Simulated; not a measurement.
Ba2N: computed DOS

```
CELL_PARAMETERS angstrom
2.02281 1.16787 7.67497
-2.02281 1.16787 7.67497
0.00000 -2.33574 7.67497
ATOMIC_POSITIONS crystal
Ba 0.73193 0.73193 0.73193
Ba 0.26807 0.26807 0.26807
N 0.00000 0.00000 0.00000
```

Conventional cell: a = 4.046 Å, b = 4.046 Å, c = 23.025 Å, α = 90.00°, β = 90.00°, γ = 120.00°. Around Ba (atom 1) lie 3 N at 2.78 Å. N (atom 3) is surrounded by 6 Ba at 2.78 Å.

Structure from Materials Project entry mp-1892 (possibly hypothetical), not relaxed further.

No spin–orbit coupling, which matters for the heavy atoms here.

The calculation used an electronic-structure code, DFT, r2SCAN, all-electron LAPW, scalar-relativistic.

The runs use a Γ-centred 10×10×10 k mesh, Fermi–Dirac smearing of 0.08 eV, basis error target 0.5 meV/atom, no spin polarisation.

States per eV and cell, averaged over 0.4 eV, from -12.2 to 2.4 eV, with energies (bin centres) from the Fermi level; empty bins are left out. 

| E (eV) | total |
| --- | --- |
| -12.1 | 3.12 |
| -11.7 | 1.88 |
| -2.9 | 0.25 |
| -2.5 | 2.86 |
| -2.1 | 6.96 |
| -1.7 | 4.92 |
| -1.3 | 0.12 |
| -0.9 | 0.65 |
| -0.5 | 0.82 |
| -0.1 | 1.22 |
| 0.3 | 1.55 |
| 0.7 | 3.15 |
| 1.1 | 2.60 |
| 1.5 | 3.50 |
| 1.9 | 2.19 |
| 2.3 | 3.56 |

The run behind this (3 atoms in its input) took 94 s (wall time) on one thread of Intel Xeon Platinum 8488C (Sapphire Rapids). Command: `dft run input.yaml --threads 1 --pin off --max-ram 4096MiB --backend cpu --events-out ev --progress --plain --runs-dir out`. The host was shared, and the program was a development build.
